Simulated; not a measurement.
SiRu:

```
Ru Si
1.0
     2.91612    0.00000    0.00000
     0.00000    2.91612    0.00000
     0.00000    0.00000    2.91612
Ru Si
1 1
Direct
  0.00000 0.00000 0.00000
  0.50000 0.50000 0.50000
```

The cell comes from a database or a generator and needn't be the stable form of this composition.

Base run:

```yaml
Program: an electronic-structure code
Functional: HSE06
Potentials_or_basis: all-electron PAW datasets made for the crystal
Cutoff: 290 eV (chosen from the basis error)
k_mesh: 6 × 6 × 6
Occupations: fermi-dirac, width 0.05 eV
Spin: no spin polarisation
```

Its results: band gap on the k mesh none (metal or under the smearing width); pressure -3.5 GPa.

**Question.** The run is repeated on the same cell with these changes: functional from HSE06 to PBEsol; cutoff from 290 eV (chosen from the basis error) to 280 eV (chosen from the basis error). What comes out?

**Answer.** Band gap on the k mesh none (metal or under the smearing width); pressure -1.2 GPa.

Caveats: the k mesh is thin for a metal, which can move the energy by tens of meV per atom.

The runs don't all hold the same shells in valence.

Wall time of the runs with 2 atoms in the input: PBEsol single point, 5.8 s; HSE06 single point, 4.5 min. They ran on 2 threads of Intel Xeon at 2.5 GHz (Skylake/Cascade Lake). Each time covers all that its run computed. The hosts were shared, and the program was a development build.
